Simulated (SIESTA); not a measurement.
P2Ru:

```
Ru P
1.0
     5.11690    0.00000    0.00000
     0.00000    5.89150    0.00000
     0.00000    0.00000    2.87090
Ru P
2 4
Direct
  0.50000 0.50000 0.50000
  0.00000 0.00000 0.00000
  0.33830 0.87270 0.50000
  0.66170 0.12730 0.50000
  0.83830 0.62730 0.00000
  0.16170 0.37270 0.00000
```

Base run:

```yaml
Program: SIESTA 5.4.2
Functional: PBEsol
Potentials_or_basis: PseudoDojo 0.4 standard (PBEsol files)
Basis: DZP (energy shift 0.003 Ry; two zetas on semicore shells)
Grid_cutoff: 800 Ry
Energy_shift: 0.003 Ry
k_mesh: 5 × 5 × 9
Occupations: fermi-dirac, width 0.05 eV
Spin: no spin polarisation
```

Its results: band gap on the k mesh 0.64 eV, indirect (least direct gap 1.00 eV); pressure 1.1 GPa; largest force 0.174 eV/Å.

Q: After a change of settings the same cell gave: band gap on the k mesh 0.64 eV, indirect (least direct gap 0.99 eV); pressure -0.3 GPa; largest force 0.184 eV/Å. Which change was it?
A. functional from PBEsol to vdW-DF-cx; potentials or basis from PseudoDojo 0.4 standard (PBEsol files) to PseudoDojo 0.4 standard (PBE files)
B. functional from PBEsol to AM05
C. functional from PBEsol to BLYP; potentials or basis from PseudoDojo 0.4 standard (PBEsol files) to PseudoDojo 0.4 standard (PBE files)
D. functional from PBEsol to LDA; potentials or basis from PseudoDojo 0.4 standard (PBEsol files) to PseudoDojo 0.4 standard (LDA files)

A: B.

Caveats: the mesh misses the band edges, which the band path finds closer together; the basis of atomic orbitals isn't converged, which shifts pressures, moduli and gaps; the potentials were made for another functional, which shifts forces and pressure (some runs).

Wall times with 6 atoms in the input: BLYP band structure, 7.2 min; AM05 band structure, 7.6 min; LDA band structure, 7.9 min; PBEsol band structure, 8 min; vdW-DF-cx band structure, 12 min. They ran on one thread of Intel Xeon at 2.5 GHz (Skylake/Cascade Lake). Launch command of the longest: `siesta P2Ru.fdf > P2Ru.out 2>&1`. This isn't a like-for-like benchmark. The hosts were shared, so the times are rough.
